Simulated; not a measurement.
# CsAu: 15 steps of 3.0 fs from 800 K

Level of theory: DFT, PBEsol, all-electron LAPW, scalar-relativistic.

Command: `dft run input.yaml --threads 2 --pin off --max-ram 4096MiB --backend cpu --events-out ev --progress --plain --runs-dir out` The run took 11 min on 2 threads of AMD EPYC 7R43 64-Core Processor (Zen 3) (shared host), peak memory 0.65 GiB.

```yaml
crystal:
  lattice:
    - [8.516, 0.0, 0.0]
    - [0.0, 4.258, 0.0]
    - [0.0, 0.0, 4.258]
  atoms:
    - { symbol: Cs, position: [0.25, 0.5, 0.5] }
    - { symbol: Cs, position: [0.75, 0.5, 0.5] }
    - { symbol: Au, position: [0.0, 0.0, 0.0] }
    - { symbol: Au, position: [0.5, 0.0, 0.0] }
kpoints:
  mp_grid: { grid: [3, 5, 5] }
scf:
  occupations: { method: fermi_dirac, width: 0.08 }
hamiltonian:
  xc: pbesol
  pseudopotentials: { kind: all_electron, lapw: { basis_error: 0.001 } }
output:
  forces: true
  stress: true
md:
  timestep: 3.0
  n_steps: 15
  ensemble: nve
  temperature: 800
  initial_velocities: maxwell_boltzmann
  seed: 807517
```

Spin–orbit coupling is left out, though it moves levels of the heavy atoms by tenths of an eV or more.

The geometry is COD entry 1517937, unchecked; take it as a test cell.

Each frame lists Cartesian positions (Å) and forces (eV/Å). Free energies count from the first step, -1457767.2316 eV.

Step 0 (t = 0.0 fs): E = 0.0 meV, T = 800 K, conserved energy 0.0 meV

```
Cs    2.1290    2.1290    2.1290     0.000   0.000   0.000
Cs    6.3870    2.1290    2.1290     0.000   0.000   0.000
Au    0.0000    0.0000    0.0000     0.000   0.000   0.000
Au    4.2580    0.0000    0.0000     0.000   0.000   0.000
```

Step 1 (t = 3.0 fs): E = +0.3 meV, T = 799 K, conserved energy 0.0 meV

```
Cs    2.1419    2.1329    2.1342    -0.025  -0.005  -0.006
Cs    6.3827    2.1313    2.1328     0.015  -0.003  -0.005
Au   -0.0059    0.0019   -0.0004     0.008   0.001   0.003
Au    4.2581   -0.0060   -0.0057     0.003   0.007   0.008
```

Step 2 (t = 6.0 fs): E = +1.2 meV, T = 797 K, conserved energy 0.0 meV

```
Cs    2.1548    2.1367    2.1395    -0.051  -0.009  -0.013
Cs    6.3783    2.1336    2.1366     0.029  -0.007  -0.011
Au   -0.0117    0.0038   -0.0008     0.015   0.001   0.007
Au    4.2582   -0.0120   -0.0114     0.006   0.015   0.016
```

Step 3 (t = 9.0 fs): E = +2.7 meV, T = 793 K, conserved energy 0.0 meV

```
Cs    2.1676    2.1405    2.1447    -0.076  -0.014  -0.019
Cs    6.3740    2.1358    2.1405     0.044  -0.010  -0.016
Au   -0.0176    0.0056   -0.0013     0.022   0.002   0.010
Au    4.2583   -0.0181   -0.0171     0.009   0.023   0.025
```

Step 4 (t = 12.0 fs): E = +4.8 meV, T = 788 K, conserved energy 0.0 meV

```
Cs    2.1804    2.1444    2.1499    -0.102  -0.019  -0.026
Cs    6.3698    2.1381    2.1443     0.060  -0.014  -0.022
Au   -0.0234    0.0075   -0.0017     0.029   0.002   0.013
Au    4.2583   -0.0241   -0.0227     0.013   0.031   0.034
```

Step 5 (t = 15.0 fs): E = +7.6 meV, T = 780 K, conserved energy 0.0 meV

```
Cs    2.1932    2.1482    2.1551    -0.127  -0.025  -0.032
Cs    6.3655    2.1404    2.1480     0.075  -0.018  -0.027
Au   -0.0292    0.0094   -0.0021     0.036   0.003   0.016
Au    4.2584   -0.0300   -0.0284     0.017   0.040   0.044
```

Step 6 (t = 18.0 fs): E = +10.9 meV, T = 772 K, conserved energy 0.0 meV

```
Cs    2.2058    2.1520    2.1603    -0.153  -0.030  -0.039
Cs    6.3613    2.1426    2.1518     0.090  -0.021  -0.033
Au   -0.0351    0.0113   -0.0025     0.042   0.003   0.018
Au    4.2586   -0.0360   -0.0340     0.021   0.049   0.054
```

Step 7 (t = 21.0 fs): E = +14.8 meV, T = 762 K, conserved energy 0.0 meV

```
Cs    2.2183    2.1558    2.1654    -0.178  -0.036  -0.046
Cs    6.3572    2.1449    2.1556     0.105  -0.025  -0.039
Au   -0.0409    0.0132   -0.0029     0.048   0.003   0.021
Au    4.2587   -0.0420   -0.0396     0.025   0.058   0.064
```

Step 8 (t = 24.0 fs):

```
Cs    2.2308    2.1595    2.1705
Cs    6.3531    2.1471    2.1593
Au   -0.0466    0.0151   -0.0032
Au    4.2588   -0.0479   -0.0452
```

Step 9 (t = 27.0 fs): E = +24.4 meV, T = 737 K, conserved energy 0.0 meV

```
Cs    2.2431    2.1633    2.1756    -0.229  -0.049  -0.061
Cs    6.3492    2.1493    2.1630     0.136  -0.033  -0.050
Au   -0.0524    0.0170   -0.0036     0.059   0.004   0.025
Au    4.2589   -0.0538   -0.0508     0.033   0.078   0.087
```

Step 10 (t = 30.0 fs): E = +30.1 meV, T = 723 K, conserved energy 0.0 meV

```
Cs    2.2552    2.1670    2.1807    -0.254  -0.056  -0.069
Cs    6.3453    2.1515    2.1666     0.151  -0.037  -0.057
Au   -0.0581    0.0188   -0.0040     0.064   0.004   0.027
Au    4.2591   -0.0596   -0.0563     0.038   0.089   0.098
```

Step 11 (t = 33.0 fs): E = +36.2 meV, T = 707 K, conserved energy 0.0 meV

```
Cs    2.2672    2.1706    2.1857    -0.279  -0.063  -0.077
Cs    6.3415    2.1536    2.1703     0.167  -0.041  -0.063
Au   -0.0638    0.0207   -0.0043     0.069   0.004   0.029
Au    4.2593   -0.0655   -0.0617     0.043   0.100   0.111
```

Step 12 (t = 36.0 fs): E = +43.0 meV, T = 689 K, conserved energy 0.0 meV

```
Cs    2.2790    2.1743    2.1906    -0.304  -0.070  -0.085
Cs    6.3378    2.1558    2.1738     0.182  -0.046  -0.069
Au   -0.0695    0.0226   -0.0047     0.074   0.004   0.031
Au    4.2594   -0.0712   -0.0672     0.048   0.112   0.123
```

Step 13 (t = 39.0 fs): E = +50.2 meV, T = 671 K, conserved energy 0.0 meV

```
Cs    2.2906    2.1778    2.1955    -0.329  -0.077  -0.094
Cs    6.3342    2.1579    2.1774     0.197  -0.050  -0.075
Au   -0.0751    0.0245   -0.0050     0.078   0.004   0.032
Au    4.2596   -0.0770   -0.0725     0.053   0.124   0.136
```

Step 14 (t = 42.0 fs): E = +57.9 meV, T = 651 K, conserved energy 0.0 meV

```
Cs    2.3020    2.1814    2.2003    -0.354  -0.085  -0.102
Cs    6.3308    2.1599    2.1809     0.212  -0.054  -0.081
Au   -0.0807    0.0264   -0.0053     0.083   0.004   0.034
Au    4.2599   -0.0826   -0.0778     0.059   0.136   0.150
```

Step 15 (t = 45.0 fs): E = +66.0 meV, T = 630 K, conserved energy 0.0 meV

```
Cs    2.3132    2.1848    2.2051    -0.378  -0.094  -0.111
Cs    6.3275    2.1620    2.1843     0.227  -0.059  -0.088
Au   -0.0862    0.0283   -0.0056     0.087   0.004   0.036
Au    4.2601   -0.0883   -0.0831     0.065   0.149   0.163
```

Give the energy and forces of step 8.

E = +19.3 meV, T = 750 K, conserved energy 0.0 meV
```
Cs    2.2308    2.1595    2.1705    -0.203  -0.042  -0.054
Cs    6.3531    2.1471    2.1593     0.121  -0.029  -0.044
Au   -0.0466    0.0151   -0.0032     0.054   0.003   0.023
Au    4.2588   -0.0479   -0.0452     0.029   0.068   0.075
```

What is the mean temperature over the last 8 frames?

695 K; so short a run of so small a cell isn't equilibrated.
